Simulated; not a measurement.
## CaGe2Pd2: the effect of target pressure

Crystal: CaGe2Pd2.

```
CELL_PARAMETERS angstrom
-2.15458 2.15458 5.05605
2.15458 -2.15458 5.05605
2.15458 2.15458 -5.05605
ATOMIC_POSITIONS crystal
Pd 0.25000 0.75000 0.50000
Pd 0.75000 0.25000 0.50000
Ge 0.62379 0.62379 0.00000
Ge 0.37621 0.37621 0.00000
Ca 0.00000 0.00000 0.00000
```

The cell is a database's computed one.

Alike in all runs:

- Program: an electronic-structure code
- Task: relaxation of cell and atoms
- Functional: PBEsol
- Potentials or basis: built-in PAW
- Cutoff: 420 eV (not typed: the program's choice for these potentials)
- k mesh: 9 × 9 × 9
- Occupations: fermi-dirac, width 0.05 eV
- Spin: no spin polarisation

Each run relaxes the cell or the atoms first.

One run gave: relaxed volume 15.09 Å³/atom. Which target pressure did it use?
A. 5 GPa
B. 20 GPa
C. 0 GPa
D. 2 GPa
E. 30 GPa

E.

```csv
target pressure,relaxed volume (Å³/atom)
0 GPa,18.38
2 GPa,18.01
5 GPa,17.54
10 GPa,16.89
20 GPa,15.86
30 GPa,15.09
```

Caveats: the plane-wave basis is chosen anew once the cell has moved, so the energies of steps on either side of that aren't comparable; the PAW data sets come from PBE, with cores solved anew for the run's functional, which leaves a small shift of forces and pressure; the volume moved by over 15 % (some runs).

Cost: 6 timed runs behind this (PBEsol cell relaxation; inputs of 5 atoms) needed 46 to 62 s of wall time each (median 55 s), on 2 threads of Intel Xeon Platinum 8259CL (Skylake/Cascade Lake). Launch command: `dft run input.yaml --threads 2 --pin off --max-ram 5632MiB --backend cpu --events-out ev --progress --plain --runs-dir out`. The hosts were shared, so the times are rough. The program was a development build.
